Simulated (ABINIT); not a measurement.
A calculation with ABINIT 10.8.3 (patched build) of AlGaN2 (ASE script, structure from a POSCAR):

run.py

```python
import json, os
import numpy as np
from ase.units import GPa
from ase.calculators.abinit import Abinit, AbinitProfile
from ase.io import read

atoms = read('POSCAR')

profile = AbinitProfile(command='abinit', pp_paths=[os.path.abspath('pseudos')])
params = dict(
    pps='pawxml', xc='PBE',
    ecut=707.496,
    pawecutdg=1306.1465,
    kptopt=1,
    ngkpt=[10, 10, 5],
    nshiftk=1,
    shiftk=[0.0, 0.0, 0.0],
    ixc=11,
    nband=17,
    occopt=3,
    tsmear=0.05,
    nstep=100,
    tolvrs=1e-09,
    prtwf=0,
    prtden=0,
)

atoms.calc = Abinit(profile=profile, directory='run', **params)
energy = atoms.get_potential_energy()
forces = atoms.get_forces()
stress = atoms.get_stress()
print(f'energy {energy:.6f} eV')
print('forces (eV/A)')
print(np.round(forces, 5))
print('stress (GPa, Voigt, tension positive)', np.round(stress / GPa, 4))
json.dump(dict(energy=energy, forces=forces.tolist(), stress=stress.tolist(), cell=atoms.cell.tolist(), frac=atoms.get_scaled_positions(wrap=False).tolist()), open('results.json', 'w'))
```

POSCAR

```
AlGaN2
1.0
    3.1452826441      0.0000000000      0.0000000000
   -1.5726413220      2.7238946718      0.0000000000
    0.0000000000      0.0000000000      5.0968937300
Ga Al N
1 1 2
Direct
    0.6666666667      0.3333333333      0.4971742100
    0.0000000000      0.0000000000      0.9992637700
    0.0000000000      0.0000000000      0.6281583900
    0.6666666667      0.3333333333      0.1118036400
```

Potentials or basis: JTH PAW PBE v2.0.

Launch:

```sh
$ python run.py
```

The cell comes from a database or a generator and needn't be the stable form of this composition.

Write the same calculation in another form: native input, structure from a POSCAR.

As run:

File run.abi:

```
# Pseudopotentials
pp_dirpath "./"
pseudos "Ga.GGA_PBE-JTH.xml, Al.GGA_PBE-JTH.xml, N.GGA_PBE-JTH.xml"

# Structure
structure "poscar:POSCAR"
natom 4

# Plane-wave basis
ecut 26.0
pawecutdg 48.0

# k points
kptopt 1
ngkpt 10 10 5
nshiftk 1
shiftk 0.0 0.0 0.0

# Exchange and correlation
ixc 11

# Bands and occupations
nband 17
occopt 3
tsmear 0.00183747

# SCF cycle
nstep 100
tolvrs 1.0e-9

# Output
iomode 3
prtwf 0
prtden 0
prteig 0
prtebands 0
enunit 2
```

File POSCAR:

```
AlGaN2
1.0
    3.1452826441      0.0000000000      0.0000000000
   -1.5726413220      2.7238946718      0.0000000000
    0.0000000000      0.0000000000      5.0968937300
Ga Al N
1 1 2
Direct
    0.6666666667      0.3333333333      0.4971742100  Ga
    0.0000000000      0.0000000000      0.9992637700  Al
    0.0000000000      0.0000000000      0.6281583900  N
    0.6666666667      0.3333333333      0.1118036400  N
```

Potentials or basis: JTH PAW PBE v2.0.

Launch:

```sh
$ abinit run.abi > log 2>&1
```

Both were run:

|  | ASE script, structure from a POSCAR | native input, structure from a POSCAR |
| --- | --- | --- |
| Pressure | 5.5 GPa | 5.5 GPa |
| Largest force | 0.030 eV/Å | 0.030 eV/Å |
| Band gap on the k mesh | 2.87 eV, direct | 2.87 eV, direct |
| Valence electrons inside the program's atomic spheres | Ga 11.20; Al 0.89; N 2.58, 2.61 | Ga 11.20; Al 0.89; N 2.58, 2.61 |

Keys that steer only the numerical path or the files written may differ.

Cost: of two timed runs behind this (PBE single point; inputs of 4 atoms), the shorter took 72 s of wall time and the longer 83 s, on one thread of Intel Xeon Platinum 8488C (Sapphire Rapids). The hosts were shared with other jobs, which can slow a run.
